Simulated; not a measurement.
The calculation used an electronic-structure code, DFT PBE, scalar-relativistic, plane waves, PAW. Settings: cutoff 420 eV, Γ-centred meshes no coarser than 0.19 Å⁻¹ for metals and 0.3 Å⁻¹ for insulators (2π included), Gaussian smearing.

These are static lattice energies at zero pressure. The comparison covers the computed candidates alone. For metals, differences of a few meV/atom aren't resolved. No run is spin-polarised.

5 distinct structures were compared, and only named types are asked about.

(1) Which is lower for ZrRu, the rock salt or the zinc blende structure, and by how much?

(2) Which is lower for ZrRu, the caesium chloride or the CuPt (L1_1) structure, and by how much?

(3) Which is lower for ZrRu, the caesium chloride or the rock salt structure, and by how much?

## Answers

(1) The rock salt structure, by 851 meV/atom. It takes 19.2 Å³/atom against 25.1.

(2) The caesium chloride structure, by 468 meV/atom. It takes 17.5 Å³/atom against 18.1.

(3) The caesium chloride structure, by 700 meV/atom. It takes 17.5 Å³/atom against 19.2.

Timing: 10 of the runs behind this (PBE cell relaxation; inputs of 2 to 4 atoms) took 13 s to 2.7 min of wall time each (median 51 s), on 1 to 2 threads of various Arm Neoverse and Intel Xeon processors (where recorded). Some hosts were shared, and the program was a development build.
